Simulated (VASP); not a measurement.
Here is a VASP 6.6.1 calculation.

File INCAR:

```
PREC = Accurate
ENCUT = 520
EDIFF = 1E-6
ISMEAR = -1
SIGMA = 0.1896
LREAL = Auto
LASPH = T
NELM = 100
ALGO = Fast
ISIF = 2
LWAVE = F
LCHARG = F
GGA = PE
NBANDS = 66
```

The input KPOINTS:

```
Automatic mesh
0
Gamma
  2 2 2
  0.5 0.5 0.5
```

Contents of POSCAR:

```
Ba2HN
1.0
   -8.2612373256      0.0000000000      0.0000000000
   -4.1306186628      7.1544413906      0.0000000000
   -4.1306186628      2.3848137969     -7.0085074150
Ba H N
8 4 4
Direct
    0.7377634365      0.2401461584      0.2911943841
    0.7299999752      0.7499909805      0.2820348018
    0.2346804281      0.2393972733      0.2814061373
    0.2359800176      0.7377623279      0.2815862042
    0.2721283469      0.7617816103      0.7126808469
    0.2774052451      0.2523971032      0.7106100779
    0.7429382011      0.7684441972      0.7305090366
    0.7596773756      0.2585107016      0.7103075884
    0.4422960849      0.0911134975     -0.0134275381
    0.4775208703      0.4999014800      0.0478536984
    0.0127528570     -0.0177000826     -0.0058066572
    0.0498071606      0.4069363108     -0.0329392532
    0.0092476932      0.5056147724      0.4982132133
    0.0065534386      0.0084765776      0.4894574261
    0.4861635037      0.4878852748      0.5067235846
    0.5343279449     -0.0151707270      0.4648145186
```

Potentials or basis: VASP PAW PBE potentials, release 64 (Ba_sv, H, N).

Launch:

```sh
$ cat potpaw_PBE.64/Ba_sv/POTCAR potpaw_PBE.64/H/POTCAR potpaw_PBE.64/N/POTCAR > POTCAR
$ mpirun -np 1 vasp_std > vasp.out
```

Task: What does it give for the largest force?

Result: 1.080 eV/Å.

Task: Estimate the band gap on the k mesh.

Result: 1.33 eV, direct.

Task: Predict the pressure.

Result: -1.0 GPa.

Stress tensor (GPa, compression positive):
```
-1.50 -0.07 -0.16
-0.07 -0.82 -0.68
-0.16 -0.68 -0.54
```

Caveat: spin-orbit coupling is left out, which moves the levels of the heavy elements; forces of over 1 eV/Å show positions far from the minimum, so gaps and moduli don't describe the material at rest. As with any semilocal functional, this PBE gap is likely too small.

Run time: the PBE single point behind this (16 atoms in its input) needed 11 min (wall time) on one MPI rank of Intel Xeon 6975P-C (Granite Rapids). The host was shared with other jobs.
